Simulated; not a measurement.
Space group P3m1 (No. 156). a = 3.734 Å, b = 3.734 Å, c = 5.998 Å, α = 90.00°, β = 90.00°, γ = 120.00°
| atom | site | symmetry | x | y | z |
| --- | --- | --- | --- | --- | --- |
| Sc | 1a | 3m. | 0.0000 | 0.0000 | 0.0023 |
| Cu | 1b | 3m. | 0.3333 | 0.6667 | 0.4012 |
| S | 1b | 3m. | 0.3333 | 0.6667 | 0.7780 |
| S | 1c | 3m. | 0.6667 | 0.3333 | 0.2613 |

Equation of state of this ScCuS2 structure (not necessarily the ground state), with shape and atoms relaxed at each volume where symmetry leaves them free. These are results of DFT r2SCAN, scalar-relativistic, plane waves, PAW, not measurements.

Plane waves to 500 eV, a k mesh through Γ of 9×9×6 on the computed 4-atom cell and Gaussian smearing (0.02 eV); no spin polarisation.

| V (Å³/atom) | E − E(largest V) (meV/atom) | P (GPa) | gap on mesh (eV) |
| --- | --- | --- | --- |
| 17.017 | 4.15 | 6.48 | 1.03 |
| 17.560 | -11.72 | 2.97 | 1.07 |
| 18.103 | -16.62 | 0.00 | 1.11 |
| 18.646 | -12.24 | -2.52 | 1.15 |
| 19.190 | 0.00 | -4.65 | 1.18 |

**Question.** Fit a third-order Birch–Murnaghan equation to E(V).

**Answer.** V0 = 18.10 Å³/atom, B0 = 91 GPa, B0' = 4.6.

Cost: 5 runs of about 11 core-minutes in all, on Arm Neoverse V2 (shared hosts).